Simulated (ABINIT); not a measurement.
Li2S:

```
S Li
1.0
     0.00000    2.84450    2.84450
     2.84450    0.00000    2.84450
     2.84450    2.84450    0.00000
S Li
1 2
Direct
  0.00000 0.00000 0.00000
  0.75000 0.75000 0.75000
  0.25000 0.25000 0.25000
```

Base run:

| Property | Result |
| --- | --- |
| Program | ABINIT 10.8.3 (patched build) |
| Functional | PBEsol |
| Potentials or basis | PseudoDojo NC SR PBEsol v0.4.1 standard |
| Cutoff | 1007 eV |
| k mesh | 8 × 8 × 8 |
| Occupations | fermi-dirac, width 0.05 eV |
| Spin | no spin polarisation |

Its results: band gap on the k mesh 3.22 eV, indirect (least direct gap 4.12 eV).

Task: The run is repeated on the same cell with these changes: functional from PBEsol to TB-mBJ; potentials or basis from PseudoDojo NC SR PBEsol v0.4.1 standard to JTH PAW LDA v2.0; cutoff from 1007 eV to 653 eV. What comes out?

Result: Band gap on the k mesh 4.89 eV, indirect (least direct gap 5.97 eV).

Caveats: the constant c of TB-mBJ comes from the pseudo density here, which moves gaps by up to 0.3 eV between sets of potentials (some runs).

Wall time of the runs with 3 atoms in the input: PBEsol single point, 10 s; TB-mBJ band structure, 2 min. They ran on 4 MPI ranks of Arm Neoverse V1. Launch command: `mpirun --bind-to none -np 4 abinit run.abi > log 2>&1`. Each time covers all that its run computed. The hosts were shared with other jobs.
